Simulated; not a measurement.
**A vibration from a frozen displacement in MoN2**

The calculation used DFT PBE, scalar-relativistic, plane waves, PAW. The runs took a 420 eV cutoff, a Γ-centred 12×12×18 mesh and Gaussian smearing (0.15 eV). No spin polarisation. Energies are free energies at this smearing, counted from the undisturbed cell; pressure is positive in compression.

Zero of the scan (relaxed at this level; with this scan's settings it stands at 0.1 GPa; it needn't be the usual structure):

```
Mo N
1.0
     4.33306    0.00000    0.00000
     0.00000    4.33306    0.00000
     0.00000    0.00000    2.75189
Mo N
2 4
Cartesian
  2.1665 2.1665 0.0000
  0.0000 0.0000 0.0000
  3.8473 1.6808 1.3759
  0.4857 2.6523 1.3759
  1.6808 0.4857 1.3759
  2.6523 3.8473 1.3759
```

Atom 3 (N) is moved by x along the Cartesian unit vector (0.707, 0.707, 0.000); the cell and all other atoms stay fixed. The cell's volume is 51.67 Å³; the moved atoms weigh 14.007 u together and the others 233.921 u.

| x (Å) | ΔE (meV/cell) | total force on the moved atoms along the move (eV/Å) | pressure (GPa) |
| --- | --- | --- | --- |
| -0.2000 | 571.09 | 5.0974 | 0.2470 |
| -0.1600 | 381.86 | 4.3462 | -0.4624 |
| -0.1200 | 224.91 | 3.4811 | -0.8852 |
| -0.0400 | 27.82 | 1.3463 | -0.6625 |
| 0.0000 | 0.00 | 0.0061 | 0.0964 |
| 0.0800 | 131.71 | -3.5112 | 3.2754 |
| 0.1600 | 605.44 | -8.6754 | 9.2793 |
| 0.2000 | 1019.81 | -12.1655 | 13.6166 |

Problem. What frequency belongs to this motion?

Solution. The force constant is k = −dF/dx = 36.993 eV/Å², from the parabola through x = -0.0400, 0 and 0.0800. In every cell the moved atoms swing against the rest, so the mass is μ = m₁m₂/(m₁ + m₂) = 13.216 u, and ν̃ = 521.5 cm⁻¹ × √(|k|/μ) = 872 cm⁻¹. Steps this long are already anharmonic: the energies of the same points give k = 39.030 eV/Å², so the harmonic k is uncertain by that gap or more. The pattern needn't be a normal mode: ν̃² is then a weighted mean of the squared nonzero frequencies at the zone centre of this cell, so it lies between the lowest and the highest of them.

Problem. How far does the harmonic law reach?

Solution. At x = -0.200 Å, kx²/2 = 739.86 meV against the computed 571.09 meV (-22.8 %): the well softens in this direction at large amplitude.

In a metal these slopes depend on the k mesh and the smearing.

Cost: 8 runs of about 3.6 core-minutes in all, on Intel Xeon 6975P-C (Granite Rapids) (shared hosts).

The coordinates place atom 3 in an N–N pair whose length lies between those of a single and a double bond, and the displacement runs along that bond. Positive x compresses the pair, so Pauli repulsion makes the wall steep: the energy reaches 1019.81 meV at 0.2000 Å, against 571.09 meV for the same step outwards. The outward step weakens the N–N bond but pushes the atom towards its Mo neighbours. Their growing resistance probably explains why the pressure first falls and then recovers on that side.

The stiffness thus comes largely from a covalent N–N bond, as expected for a pernitride-like unit with partly filled π* orbitals, rather than from Mo–N contacts alone. Moving one atom of the pair, however, mixes the internal stretch with a translation of the whole pair against the metal lattice. The true N–N stretch, in which both atoms move oppositely, therefore probably lies above 872 cm⁻¹, and that value shouldn't be assigned directly to a Raman or infrared band.
